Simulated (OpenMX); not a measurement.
Runs of OpenMX 3.8.5 on CuO (Tenorite). The structure is monoclinic, space group Cc (No. 9). The conventional cell has a = 4.689 Å, b = 3.427 Å, c = 5.132 Å, α = 90.00°, β = 99.65°, γ = 90.00°. Around Cu (site symmetry 1) lie 4 O at 1.91 to 2.02 Å. Around O (site symmetry 1) lie 4 Cu at 1.91 to 2.02 Å. 

```tsv
cell	k mesh	pressure (GPa)	largest force (eV/Å)
Cc, 10.16 Å³/atom	11 × 11 × 5	8.6	0.80
Cc, 10.16 Å³/atom	7 × 7 × 5	8.6	0.80
Cc, 10.99 Å³/atom	7 × 7 × 5	-3.3	(b)
Cc, 10.57 Å³/atom	7 × 7 × 5	(a)	0.74
Cc, 9.37 Å³/atom	7 × 7 × 5	25.6	1.01
```

Alike in all rows: task band structure; level PBE; potentials or basis OpenMX 2013 PBE set, Cu6.0H-s3p2d2, O6.0-s2p2d1, grid cutoff 500 Ry; no spin polarisation; smearing fermi-dirac 0.05 eV.

Problem. Fill in the values left out.

Solution. (a) 2.2; (b) 0.71.

Caveats: the basis of atomic orbitals isn't converged, which shifts pressures, moduli and gaps; the run has no spin polarisation; forces of over 1 eV/Å show positions far from the minimum, so gaps and moduli don't describe the material at rest (some runs).

Timing: 5 timed runs behind this (PBE band structure; inputs of 4 atoms) took 2.6 to 3.5 min of wall time each (median 2.7 min), on one thread of Arm Neoverse V1. Launch command: `openmx CuO.dat -nt 1 > CuO.std`. The hosts were shared, so the times are rough.
